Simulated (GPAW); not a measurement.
Crystal: Si.

```
CELL_PARAMETERS angstrom
0.00000 2.72185 2.72185
2.72185 0.00000 2.72185
2.72185 2.72185 0.00000
ATOMIC_POSITIONS crystal
Si 0.50000 0.50000 0.50000
Si 0.75000 0.75000 0.75000
```

Base run:

```yaml
Program: GPAW 26.7.0
Functional: PBE
Potentials_or_basis: GPAW PAW data sets (gpaw-data 1.2.1)
Basis: fd
Grid_spacing: 0.16 Å
k_mesh: 8 × 8 × 8
Occupations: fermi-dirac, width 0.05 eV
Spin: no spin polarisation
```

Its results: band gap on the k mesh 0.62 eV, indirect (least direct gap 2.56 eV).

**Question.** The run is repeated on the same cell with these changes: basis from fd to lcao:dzp; grid spacing from 0.16 Å to 0.18 Å. What comes out?

**Answer.** Band gap on the k mesh 0.69 eV, indirect (least direct gap 2.64 eV).

Caveats: the basis of atomic orbitals isn't converged, which shifts pressures, moduli and gaps (some runs).

A k mesh can miss the band edges.

Timing: of two timed runs behind this (PBE band structure; inputs of 2 atoms), the shorter took 42 s of wall time and the longer 73 s, on one thread of Arm Neoverse V2. The hosts were shared, so the times are rough.
